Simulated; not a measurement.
Input, command and steps of a relaxation.

```yaml
crystal:
  lattice:
    - [0.0, 7.654393268, 0.0]
    - [0.0, 0.0, -7.654393268]
    - [-7.654393268, 0.0, 0.0]
  atoms:
    - { symbol: W, position: [0.4996078102, 0.0036230725, 0.4983856916] }
    - { symbol: W, position: [0.5083963403, 0.4931192905, 0.4995483999] }
    - { symbol: W, position: [0.0, 0.0, 0.5] }
    - { symbol: W, position: [0.0, 0.5, 0.5] }
    - { symbol: W, position: [0.5, 0.0, 1.0] }
    - { symbol: W, position: [0.5, 0.5, 1.0] }
    - { symbol: W, position: [0.0, 0.0, 1.0] }
    - { symbol: W, position: [0.0, 0.5, 1.0] }
    - { symbol: O, position: [0.5, 0.75, 0.5] }
    - { symbol: O, position: [0.0, 0.25, 0.5] }
    - { symbol: O, position: [0.0, 0.75, 0.5] }
    - { symbol: O, position: [0.5, 0.25, 1.0] }
    - { symbol: O, position: [0.5, 0.75, 1.0] }
    - { symbol: O, position: [0.0, 0.25, 1.0] }
    - { symbol: O, position: [0.0, 0.75, 1.0] }
    - { symbol: O, position: [0.25, 0.0, 0.0] }
    - { symbol: O, position: [0.25, 0.5, 0.0] }
    - { symbol: O, position: [0.75, 0.0, 0.0] }
    - { symbol: O, position: [0.75, 0.5, 0.0] }
    - { symbol: O, position: [0.25, 0.0, 0.5] }
    - { symbol: O, position: [0.25, 0.5, 0.5] }
    - { symbol: O, position: [0.75, 0.0, 0.5] }
    - { symbol: O, position: [0.75, 0.5, 0.5] }
    - { symbol: O, position: [0.0, 0.5, 0.25] }
    - { symbol: O, position: [0.0, 1.0, 0.25] }
    - { symbol: O, position: [0.5, 0.5, 0.25] }
    - { symbol: O, position: [0.5, 1.0, 0.25] }
    - { symbol: O, position: [0.0, 0.5, 0.75] }
    - { symbol: O, position: [0.0, 1.0, 0.75] }
    - { symbol: O, position: [0.5, 0.5, 0.75] }
    - { symbol: O, position: [0.5, 1.0, 0.75] }
  host:
    lattice:
      - [3.827196634, 0.0, 0.0]
      - [0.0, 3.827196634, 0.0]
      - [0.0, 0.0, 3.827196634]
    atoms:
      - { symbol: W, position: [0.0, 0.0, 0.0] }
      - { symbol: O, position: [0.0, 0.0, 0.5] }
      - { symbol: O, position: [0.0, 0.5, 0.0] }
      - { symbol: O, position: [0.5, 0.0, 0.0] }
basis:
  ecutwfc: 420
  xc_grid: 2
kpoints:
  mp_grid: { grid: [2, 2, 2], shift: [0.5, 0.5, 0.5] }
hamiltonian:
  xc: pbe
  hubbard: { sites: [{ species: W, l: d, u_eff: 6.2 }] }
scf:
  occupations: { method: gaussian, width: 0.01 }
output:
  forces: true
  stress: false
  eigenvalues: true
  charged_corrections: { defect_position: [0.5, 0.25, 0.5] }
  write_density: true
  write_potential: true
  elf: true
  volumetric_format: npy
relax:
  adjacent_minimum: "off"
  f_tol: 0.025
  max_steps: 45
```

```bash
dft run input.yaml --threads 4 --pin off --max-ram 10240MiB --backend cpu --events-out ev --progress --plain --runs-dir out
```

The calculation used DFT PBE+U, scalar-relativistic, plane waves, PAW.

The cell holds a point defect: O vacancy (site d), neutral.

Of 21 frames 6 are shown, positions in Å and forces in eV/Å; the SCF threshold varies from step to step. The mark taken_back stands on steps that the optimiser undid.

```xyz
31
Lattice="0.0000 7.6544 0.0000 0.0000 0.0000 -7.6544 -7.6544 0.0000 0.0000" Properties=species:S:1:pos:R:3:forces:R:3 pbc="T T T" step=1 free_energy_over_end_meV_per_atom=62.01
W    -3.8148    3.8242   -0.0277   -0.2325   -0.7568    1.7723
W    -3.8237    3.8915   -3.7745   -0.2125   -0.8718   -1.2779
W    -3.8272    0.0000    0.0000   -0.0155   -0.4636    0.0353
W    -3.8272    0.0000   -3.8272   -0.0059    2.4735   -0.0513
W    -7.6544    3.8272    0.0000    0.4501   -0.0089    0.0329
W    -7.6544    3.8272   -3.8272    0.0575   -0.0769   -0.0635
W    -7.6544    0.0000    0.0000    0.0063    0.0116    0.0147
W    -7.6544    0.0000   -3.8272    0.0037    0.0314   -0.0148
O    -3.8272    3.8272   -5.7408    0.0277   -0.0365   -0.4855
O    -3.8272    0.0000   -1.9136    0.0008   -0.1282    0.0260
O    -3.8272    0.0000   -5.7408    0.0010   -0.1277   -0.0185
O    -7.6544    3.8272   -1.9136   -0.0327    0.0036    0.0078
O    -7.6544    3.8272   -5.7408   -0.0315    0.0037   -0.0068
O    -7.6544    0.0000   -1.9136   -0.0006   -0.0029    0.0068
O    -7.6544    0.0000   -5.7408   -0.0006   -0.0027   -0.0070
O     0.0000    1.9136    0.0000   -0.0272    0.0669   -0.0034
O     0.0000    1.9136   -3.8272   -0.0062    0.0574    0.0008
O     0.0000    5.7408    0.0000   -0.0274   -0.0684   -0.0007
O     0.0000    5.7408   -3.8272   -0.0067   -0.0682    0.0040
O    -3.8272    1.9136    0.0000    0.0266    0.8027   -0.6874
O    -3.8272    1.9136   -3.8272   -0.0041   -0.1084    0.5488
O    -3.8272    5.7408    0.0000    0.0310   -0.1142   -0.5700
O    -3.8272    5.7408   -3.8272    0.0049   -0.6012    0.7298
O    -1.9136    0.0000   -3.8272    0.0649   -0.1442    0.0018
O    -1.9136    0.0000   -7.6544    0.0505    0.0111   -0.0017
O    -1.9136    3.8272   -3.8272   -0.4525    0.1825    0.5904
O    -1.9136    3.8272   -7.6544   -0.5255   -0.0505   -0.6061
O    -5.7408    0.0000   -3.8272   -0.0658   -0.1438    0.0020
O    -5.7408    0.0000   -7.6544   -0.0529    0.0114   -0.0018
O    -5.7408    3.8272   -3.8272    0.5485    0.1750    0.6122
O    -5.7408    3.8272   -7.6544    0.4266   -0.0559   -0.5892
31
Lattice="0.0000 7.6544 0.0000 0.0000 0.0000 -7.6544 -7.6544 0.0000 0.0000" Properties=species:S:1:pos:R:3:forces:R:3 pbc="T T T" step=5 free_energy_over_end_meV_per_atom=25.38
W    -3.7359    3.6653    0.2268   -0.0480    0.0352   -1.4895
W    -3.9365    4.0337   -3.8455   -1.0980   -0.0206    0.4928
W    -3.8198   -0.1669   -0.0332   -0.0650   -0.0876    0.3853
W    -3.8398    0.1845   -3.8345    0.0961   -1.0773   -0.4671
W    -7.5662    3.8210   -0.0284    0.6182    0.1177    0.1559
W    -7.7578    3.8514   -3.8199   -0.8464   -0.0680   -0.2494
W    -7.6453   -0.0114   -0.0153   -0.0093    0.0284    0.0475
W    -7.6680    0.0278   -3.8437    0.0253   -0.1518   -0.0557
O    -3.7576    3.5730   -5.7051    0.1894    0.2545    1.1145
O    -3.8259    0.0192   -1.8882   -0.0117    0.0101   -0.4168
O    -3.8304   -0.0022   -5.7929    0.0176   -0.0495    0.4192
O    -7.6626    3.8281   -1.8948    0.0019    0.0213   -0.2039
O    -7.6362    3.8447   -5.7652   -0.0330   -0.0506    0.2503
O    -7.6545    0.0092   -1.9238   -0.0039    0.0226   -0.1299
O    -7.6573    0.0099   -5.7619   -0.0029    0.0078    0.1327
O     0.0399    1.9304   -0.0015   -0.0383   -0.6061   -0.0170
O    -0.0506    1.9680   -3.8512    0.0767   -0.3160    0.0331
O     0.0323    5.7065   -0.0057   -0.0419    0.5760   -0.0370
O    -0.0271    5.7475   -3.8522    0.0135    0.5353    0.0800
O    -3.8130    1.8817    0.0016   -0.0306   -0.9796   -0.7701
O    -3.8770    1.9393   -3.8160    0.0335    0.9208    0.5406
O    -3.8074    5.6177   -0.0501    0.0505    0.9270   -0.0499
O    -3.8154    5.8547   -3.7879    0.0596    0.3059    0.3212
O    -1.8966    0.0933   -3.8411   -0.7390   -0.0909    0.0186
O    -1.8844   -0.0604   -7.6742   -0.4622    0.0256   -0.0037
O    -1.9746    3.9018   -3.7144    1.0352   -0.0416   -0.1297
O    -1.9234    3.8221   -7.7265    0.2056   -0.1040   -0.0340
O    -5.7841    0.0678   -3.8450    0.6702   -0.0365    0.0369
O    -5.7494   -0.0620   -7.6733    0.4955   -0.0009   -0.0165
O    -5.7774    3.8476   -3.6958    0.4708    0.0854   -0.0012
O    -5.6340    3.8347   -7.7640   -0.6299   -0.1917    0.0440
31
Lattice="0.0000 7.6544 0.0000 0.0000 0.0000 -7.6544 -7.6544 0.0000 0.0000" Properties=species:S:1:pos:R:3:forces:R:3 pbc="T T T" step=9 free_energy_over_end_meV_per_atom=9.01
W    -3.6567    3.6641    0.1811   -0.0323   -0.1043    0.3187
W    -4.0294    4.0358   -3.8489   -0.0472    0.1002    0.0621
W    -3.9005   -0.1521   -0.0937   -0.3978    0.2008   -0.1311
W    -3.7622    0.2071   -3.9043    0.5513   -0.3885   -0.4791
W    -7.4737    3.9223   -0.0839   -0.5302    0.4168   -0.0178
W    -7.8346    3.7267   -3.8923    0.1616   -0.4485   -0.1442
W    -7.7292    0.0938    0.0469   -0.2925    0.3728    0.1717
W    -7.5854   -0.0955   -3.7839    0.1701   -0.2477    0.2992
O    -3.6990    3.4356   -5.7115    0.1399    0.1525   -0.5213
O    -3.8354   -0.1335   -1.9134   -0.0190   -0.0080   -0.2091
O    -3.8247    0.2466   -5.8178    0.0473   -0.3359    0.8406
O    -7.6506    3.8247   -1.8838    0.0353    0.0605   -0.2532
O    -7.6696    3.8487   -5.7565   -0.0367   -0.1062    0.4453
O    -7.6478    0.0082   -1.8833    0.0265   -0.0110   -0.3064
O    -7.6726   -0.0046   -5.7202    0.0183    0.0413   -0.0131
O     0.0291    1.9520    0.0267   -0.0362   -0.3899    0.0663
O     0.0628    1.8934   -3.8212   -0.0755    0.3862   -0.0620
O     0.0156    5.7753    0.0319    0.0774   -0.3043   -0.1469
O    -0.1117    5.7245   -3.7965    0.0638    0.2619   -0.0387
O    -3.8541    1.9643   -0.3336    0.0372   -0.4855   -0.0522
O    -3.9318    1.9404   -3.6044   -0.0992    0.4419    0.0453
O    -3.8228    5.6615    0.0202   -0.0390    0.1204    0.2508
O    -3.7094    5.8147   -3.8926    0.0067    0.1343    0.0117
O    -1.8985    0.1177   -3.8200   -0.4591    0.1132   -0.0459
O    -1.9414    0.0339   -7.6538    0.2563   -0.0619   -0.0054
O    -1.9522    3.7367   -3.7142   -0.1802    0.1143   -0.1553
O    -1.8936    3.8545   -7.7653   -0.0846   -0.0340    0.1629
O    -5.7224   -0.0695   -3.8311   -0.2590   -0.0664   -0.0821
O    -5.7533   -0.0020   -7.6255    0.4042   -0.1018   -0.1321
O    -5.8175    3.9000   -3.6576    0.0041    0.0667   -0.0039
O    -5.6637    3.8524   -7.7205    0.5884    0.1101    0.1246
31
Lattice="0.0000 7.6544 0.0000 0.0000 0.0000 -7.6544 -7.6544 0.0000 0.0000" Properties=species:S:1:pos:R:3:forces:R:3 pbc="T T T" step=13 free_energy_over_end_meV_per_atom=0.24
W    -3.6666    3.6466    0.1616   -0.0137   -0.0038   -0.0100
W    -4.0249    4.0676   -3.8572   -0.0373    0.0837    0.0183
W    -3.9659   -0.1691   -0.1258   -0.0030    0.0066    0.0109
W    -3.6985    0.2173   -3.9338   -0.0223    0.0146   -0.0024
W    -7.4944    3.9660   -0.1220    0.0401   -0.0162    0.0227
W    -7.8281    3.6856   -3.9340   -0.0279    0.0136    0.0328
W    -7.7964    0.1411    0.1439    0.0539   -0.0381    0.0260
W    -7.5310   -0.1357   -3.6809    0.0144    0.0231   -0.0022
O    -3.6378    3.5360   -5.7386    0.0125   -0.0061    0.0660
O    -3.8752   -0.1025   -1.9270   -0.0018   -0.0044    0.0154
O    -3.7970    0.1091   -5.7750    0.0133   -0.0025   -0.0409
O    -7.6162    3.8069   -1.9144    0.0005    0.0156    0.0041
O    -7.6951    3.8602   -5.7705    0.0158   -0.0063   -0.0217
O    -7.6178    0.0352   -1.8695    0.0001   -0.0181    0.0034
O    -7.7033   -0.0121   -5.7051   -0.0202   -0.0015   -0.0303
O    -0.0302    1.9477    0.0543   -0.0078    0.0210    0.0093
O     0.1443    1.9044   -3.8566    0.0196   -0.0271   -0.0216
O     0.0605    5.7674   -0.0168    0.0075    0.0257   -0.0239
O    -0.1977    5.7415   -3.7827   -0.0163    0.0024    0.0179
O    -3.7964    1.8878   -0.2382   -0.0026    0.0263    0.0166
O    -4.0393    1.9610   -3.6916   -0.0199   -0.0376    0.0264
O    -3.8607    5.6481    0.0128    0.0004   -0.0368   -0.0159
O    -3.6126    5.8289   -3.7979   -0.0074   -0.0356    0.0082
O    -1.8943    0.2503   -3.7849    0.0178    0.0144   -0.0061
O    -1.9425   -0.0378   -7.6686   -0.0298    0.0002    0.0072
O    -1.9504    3.6854   -3.7361    0.0030   -0.0058   -0.0051
O    -1.8981    3.8686   -7.8065   -0.0150   -0.0071   -0.0196
O    -5.7290   -0.1643   -3.8456    0.0004   -0.0142   -0.0230
O    -5.7615    0.0004   -7.6108   -0.0332    0.0249    0.0036
O    -5.8272    4.0409   -3.7087    0.0634   -0.0321   -0.0376
O    -5.6526    3.7954   -7.6969   -0.0040    0.0209   -0.0284
31
Lattice="0.0000 7.6544 0.0000 0.0000 0.0000 -7.6544 -7.6544 0.0000 0.0000" Properties=species:S:1:pos:R:3:forces:R:3 pbc="T T T" step=17 free_energy_over_end_meV_per_atom=0.08 taken_back
W    -3.6587    3.6550    0.1667    0.0239    0.0087    0.0000
W    -4.0227    4.0680   -3.8521    0.0188    0.0496    0.0335
W    -3.9760   -0.1625   -0.1225    0.0155   -0.0015    0.0105
W    -3.6970    0.2179   -3.9308    0.0005    0.0353    0.0240
W    -7.4890    3.9562   -0.1306   -0.0082   -0.0119    0.0189
W    -7.8304    3.6859   -3.9423    0.0028    0.0047    0.0242
W    -7.8050    0.1312    0.1469    0.0001   -0.0146   -0.0031
W    -7.5279   -0.1333   -3.6776   -0.0066    0.0150   -0.0130
O    -3.5969    3.5736   -5.7304    0.0121   -0.0717   -0.0503
O    -3.9413   -0.0926   -1.9253   -0.0185   -0.0042    0.0690
O    -3.7399    0.1082   -5.7704   -0.0084   -0.0209   -0.0845
O    -7.5841    3.7275   -1.9176   -0.0130    0.0006    0.0246
O    -7.7250    3.9251   -5.7732    0.0212    0.0089   -0.0595
O    -7.5554    0.1010   -1.8735   -0.0003    0.0072    0.0276
O    -7.7710   -0.0906   -5.7099   -0.0079   -0.0060   -0.0132
O    -0.0672    1.9434    0.1236    0.0102    0.0126   -0.0036
O     0.1359    1.9010   -3.9403    0.0137   -0.0223    0.0039
O     0.0915    5.7627   -0.0966   -0.0072    0.0109    0.0007
O    -0.1930    5.7409   -3.7080    0.0023   -0.0035    0.0036
O    -3.7730    1.8895   -0.2163   -0.0087   -0.0028    0.0245
O    -4.0383    1.9634   -3.6919   -0.0127   -0.0629   -0.0269
O    -3.8905    5.6512    0.0128    0.0023    0.0143   -0.0246
O    -3.6163    5.8280   -3.7803   -0.0024    0.0490    0.0273
O    -1.8971    0.2495   -3.7295    0.0280   -0.0066    0.0026
O    -1.9441   -0.0681   -7.7320   -0.0020   -0.0014    0.0035
O    -1.9474    3.6860   -3.7105   -0.0173    0.0024   -0.0040
O    -1.9016    3.8929   -7.8441    0.0093    0.0150    0.0050
O    -5.7317   -0.1620   -3.9072   -0.0144   -0.0084   -0.0022
O    -5.7645    0.0309   -7.5464   -0.0025    0.0009   -0.0062
O    -5.8257    4.0304   -3.7405   -0.0264   -0.0036   -0.0080
O    -5.6525    3.7676   -7.6732   -0.0043    0.0075   -0.0044
31
Lattice="0.0000 7.6544 0.0000 0.0000 0.0000 -7.6544 -7.6544 0.0000 0.0000" Properties=species:S:1:pos:R:3:forces:R:3 pbc="T T T" step=21 free_energy_over_end_meV_per_atom=0.00
W    -3.6595    3.6560    0.1683   -0.0043   -0.0081   -0.0064
W    -4.0220    4.0731   -3.8481   -0.0083    0.0203    0.0062
W    -3.9761   -0.1627   -0.1209   -0.0010    0.0099    0.0054
W    -3.6963    0.2181   -3.9303    0.0000   -0.0085    0.0054
W    -7.4887    3.9560   -0.1312   -0.0016   -0.0070    0.0127
W    -7.8277    3.6859   -3.9434    0.0013    0.0036    0.0070
W    -7.8051    0.1306    0.1459    0.0059   -0.0069    0.0020
W    -7.5275   -0.1334   -3.6783   -0.0006    0.0045   -0.0003
O    -3.6092    3.5697   -5.7302    0.0074   -0.0056   -0.0024
O    -3.9536   -0.0802   -1.9223   -0.0008    0.0021   -0.0002
O    -3.7317    0.0928   -5.7720    0.0007   -0.0008   -0.0129
O    -7.5966    3.7211   -1.9173    0.0008    0.0009   -0.0022
O    -7.7094    3.9311   -5.7746    0.0020   -0.0023   -0.0118
O    -7.5457    0.1069   -1.8741   -0.0022   -0.0032   -0.0064
O    -7.7821   -0.0965   -5.7111   -0.0017    0.0004    0.0018
O    -0.0580    1.9430    0.1279    0.0022    0.0068    0.0010
O     0.1407    1.9011   -3.9457    0.0015   -0.0012   -0.0022
O     0.0848    5.7626   -0.1034    0.0000    0.0078   -0.0026
O    -0.1944    5.7407   -3.7033   -0.0043   -0.0001    0.0051
O    -3.7783    1.8893   -0.2062   -0.0040    0.0003   -0.0009
O    -4.0435    1.9612   -3.7052   -0.0070   -0.0042    0.0055
O    -3.8826    5.6500    0.0000    0.0001   -0.0074   -0.0048
O    -3.6125    5.8324   -3.7584    0.0025   -0.0087    0.0057
O    -1.8967    0.2532   -3.7222    0.0081    0.0038    0.0020
O    -1.9435   -0.0616   -7.7424   -0.0013    0.0010    0.0006
O    -1.9473    3.6846   -3.7239    0.0007    0.0033    0.0039
O    -1.8996    3.8873   -7.8308    0.0083    0.0025   -0.0036
O    -5.7330   -0.1666   -3.9172   -0.0005   -0.0013   -0.0005
O    -5.7645    0.0228   -7.5368   -0.0045   -0.0013    0.0011
O    -5.8255    4.0346   -3.7306    0.0020   -0.0064    0.0004
O    -5.6509    3.7750   -7.6854   -0.0015    0.0058   -0.0085
```

The run took 6.1 min on 4 threads of Arm Neoverse V2 (shared host), peak memory 1.6 GiB.

Spin–orbit coupling is left out, which can shift energies with elements as heavy as these.